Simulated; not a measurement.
# Orbital character of the bands of RbCl

```
Rb Cl
1.0
     3.93597    0.00000    0.00000
     0.00000    3.93597    0.00000
     0.00000    0.00000    3.93597
Rb Cl
1 1
Direct
  0.00000 0.00000 0.00000
  0.50000 0.50000 0.50000
```

Atom numbers follow the list: Rb1, Cl2.

Structure from Materials Project entry mp-23299 (possibly hypothetical), not relaxed further.

Level of theory: DFT, r2SCAN, all-electron LAPW, scalar-relativistic.

Sampling and basis: a Γ-centred 6×6×6 k mesh, Fermi–Dirac smearing of 0.03 eV, basis error target 1 meV/atom, no spin polarisation.

Weights are projections on a minimal set of Löwdin-orthogonalised atomic shells, summed over atoms of an element; the rest lies outside that basis, and weights on diffuse cation s shells are inflated where empty shells are missing from it. Energies are in eV from the valence-band top.

Points: R (0.500, 0.500, 0.500), M (0.500, 0.500, 0.000).

| state | character |
| --- | --- |
| R, -12.63 eV | Cl 3s 100 % |
| R, -9.01 eV (×3) | Rb 4p 100 % |
| R, -1.22 eV (×3) | ? |
| M, -12.75 eV | Cl 3s 100 % |
| M, -9.13 eV (×2) | ? |
| M, -8.57 eV | Rb 4p 100 % |
| M, -0.85 eV (×2) | ? |
| M, 0.00 eV | ? |

What belongs in the row "M, -0.85 eV (×2)", column "character"?

Cl 3p 97 %.

Fill in "character" for the row "M, 0.00 eV".

Cl 3p 100 %.

What belongs in the row "M, -9.13 eV (×2)", column "character"?

Rb 4p 97 %.

Give the missing entry: row "R, -1.22 eV (×3)", column "character".

Cl 3p 98 %.

Timing: the run behind this (2 atoms in its input) took 12 s (wall time) on one thread of Arm Neoverse V2. The command was `dft run input.yaml --threads 1 --pin off --max-ram 2048MiB --backend cpu --events-out ev --progress --plain --runs-dir out`. The host was shared, so the time is rough. The program was a development build.
